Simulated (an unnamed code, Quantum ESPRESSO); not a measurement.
**Li3ClO: energy against volume and a worked fit**

```
Cl O Li
1.0
     3.90834    0.00000    0.00000
     0.00000    3.90834    0.00000
     0.00000    0.00000    3.90834
Cl O Li
1 1 3
Cartesian
  0.0000 0.0000 0.0000
  1.9542 1.9542 1.9542
  1.9542 1.9542 0.0000
  1.9542 0.0000 1.9542
  0.0000 1.9542 1.9542
```

The cell comes from a database or a generator and needn't be the stable form of this composition.

The cell was scaled at fixed shape and fractions and run with the unnamed code, all-electron LAPW, scalar-relativistic; PBEsol, k mesh 7 × 7 × 7 on the cell of 5 atoms, fermi-dirac occupations of 0.05 eV, no spin polarisation, no spin-orbit coupling. Energies are those that the program minimises, any entropy of the smearing included.

```tsv
V (Å³/atom)	energy over the lowest row (meV/atom)
11.2236	0.000
11.4624	0.246
11.7012	2.138
11.9400	?
12.1788	10.198
12.4176	16.089
12.6564	23.055
```

**Question.** Fit the third-order Birch-Murnaghan form, give V0, B0 and B′, and predict the energy left open.

**Answer.** With y = (V0/V)^(2/3), E = E0 + (9 V0 B0/16) [(y - 1)³ B′ + (y - 1)² (6 - 4y)]. Least squares through the rows shown give V0 = 11.3081 Å³/atom, E0 = -0.112 meV, B0 = 55.83 GPa (1 eV/Å³ = 160.218 GPa) and B′ = 4.04, with a largest miss of 0.002 meV. At V = 11.9400 the form with these constants gives 5.502 meV; the run gave 5.503 meV an atom. Other set-ups at this level, from all their volumes (Å³/atom, GPa): Quantum ESPRESSO, GBRV 1.5 PBEsol: V0 11.329, B0 55.92.

Wall time of the runs with 5 atoms in the input: PBEsol equation of state in the unnamed code, 14 s on 4 threads. They ran on Intel Xeon Platinum 8488C (Sapphire Rapids). Each time covers all that its run computed. The hosts were shared with other jobs. The unnamed code was a development build. The version of Quantum ESPRESSO was 7.5.
